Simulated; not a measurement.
**YAs in the rocksalt structure**

**What was measured.** A cell as deposited of cubic YAs (space group Fm-3m), temperature not stated, from the Crystallography Open Database (1963), has a = 5.786 Å and 24.21 Å³/atom.

Level of theory: DFT, PBE, scalar-relativistic, no spin polarisation; plane waves to 420 eV with PAW datasets, 10×10×10 k-mesh, Gaussian smearing of 0.05 eV. The datasets are the program's generated set soft_2.

```cif
data_structure
_symmetry_space_group_name_H-M 'P 1'
_symmetry_Int_Tables_number 1
_cell_length_a 4.1196
_cell_length_b 4.1196
_cell_length_c 4.1196
_cell_angle_alpha 60.000
_cell_angle_beta 60.000
_cell_angle_gamma 60.000
_cell_volume 49.44
loop_
_atom_site_label
_atom_site_type_symbol
_atom_site_fract_x
_atom_site_fract_y
_atom_site_fract_z
_atom_site_occupancy
Y1 Y 0.50000 0.50000 0.50000 1
As1 As 0.00000 0.00000 0.00000 1
```

The start was a prototype's sites filled with these elements; the Crystallography Open Database holds the compound in this structure.

The cell above was scaled in volume, its shape and atoms being fixed by the lattice's symmetry. Energies are counted from the cell above.

The cell is relaxed to zero pressure at this level.

| V (Å³/atom) | ΔE (meV/atom) | P (GPa) |
| --- | --- | --- |
| 23.36 | 19.4 | 4.8 |
| 23.73 | 10.0 | 3.4 |
| 24.22 | 2.4 | 1.6 |
| 24.72 | 0.0 | 0.0 |
| 25.21 | 2.3 | -1.5 |
| 25.71 | 8.9 | -2.8 |
| 26.45 | ? | ? |
| 27.19 | 50.4 | -6.0 |

(1) Fill in the withheld row.

(2) What do the points give for the equilibrium volume, the bulk modulus and its pressure derivative (third-order Birch–Murnaghan)?

Answers:

(1) ΔE (meV/atom): 25.9, P (GPa): -4.5.

(2) V0 = 24.72 Å³/atom, B0 = 76 GPa, B0′ = 3.8.

B0·V0 = 76.2 GPa × 24.72 Å³ = 11.75 eV/atom sets the scale: near the minimum ΔE ≈ ½ B0 V0 x², with x = V/V0 − 1, and a pressure of 0.8 GPa squeezes the volume by about 1 %. At the ends of the curve: x = −5.5 % predicts 17.7 meV/atom and the run gives 19.4; x = +10.0 % predicts 58.8 meV/atom and the run gives 50.4. The lopsidedness is anharmonic: atoms resist being pushed together more than being pulled apart.

**Comparison.** The computed cell (5.826 Å, 24.72 Å³/atom) differs from the database's by +2.1 % in volume, about +0.7 % in length. PBE usually overestimates volumes by a few per cent. The run is a metal.

Cost: 8 of the runs behind this (PBE single point; inputs of 2 atoms) took 1 to 7.9 s of wall time each (median 1.1 s), on 2 threads of Arm Neoverse V2. Launch command: `dft run input.yaml --threads 2 --pin off --max-ram 2662MiB --backend cpu --events-out ev --progress --plain --runs-dir out`. The hosts were shared, and the program was a development build.
